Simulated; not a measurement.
# Band alignment of van der Waals layers

Plane-wave DFT, PBE (D3 dispersion in the geometry where needed), scalar-relativistic PAW potentials, cutoff 420 eV, no spin-orbit coupling; no spin polarisation. Each layer was relaxed alone in vacuum; layers built from a prototype may never have been made or may have a lower form. Levels count down from the vacuum level.

```tsv
layer	valence top (eV)	conduction bottom (eV)
Te₂W (P-6m2 as a slab, built from a prototype)	4.64	3.45
SnSe₂ (P-3m1 as a slab)	5.96	5.19
PtSe₂ (P-3m1 as a slab)	5.65	4.29
SnO (P4/nmm as a slab)	5.40	2.36
```

Question: Line the vacuum levels up. What type is each pair, where do electrons and holes collect, and what gap is left across the pair?

Answer:
```csv
pair,type,electrons,holes,highest valence top to lowest conduction bottom (eV)
Te₂W / SnSe₂,III (broken),SnSe₂,Te₂W,-0.55
Te₂W / PtSe₂,II (staggered),PtSe₂,Te₂W,0.35
Te₂W / SnO,I (straddling),Te₂W,Te₂W,1.19
SnSe₂ / PtSe₂,II (staggered),SnSe₂,PtSe₂,0.46
SnSe₂ / SnO,"II (staggered), close call",SnSe₂,SnO,0.21
PtSe₂ / SnO,"II (staggered), close call",PtSe₂,SnO,1.11
```

Electrons fall to the conduction band that lies deepest under vacuum, holes rise to the shallowest valence band. Type II parts the carriers (detectors, tunnel transistors once the gap left is small), type I gathers them (emitters), and in type III charge moves over until a dipole builds up, so the rule fails there. It holds best for weak coupling; no stack was computed, and quasiparticle corrections widen the gap of a free layer by about 1 eV or more. That can turn type III into II. A close call has an offset or a gap across the pair under 0.1 eV in size, or puts a carrier in the layer whose edges move out most (as a rule the one with the wider gap) by a margin that the corrections can undo; such pairs can change type.

Spin-orbit coupling, left out, can lift the valence top by a tenth of an eV or more in selenides, tellurides and layers of other heavy elements.

Cost: about 4.9 core-minutes for the runs cited, on Arm Neoverse V2, Arm Neoverse V1, Intel Xeon 6975P-C (Granite Rapids) (shared hosts).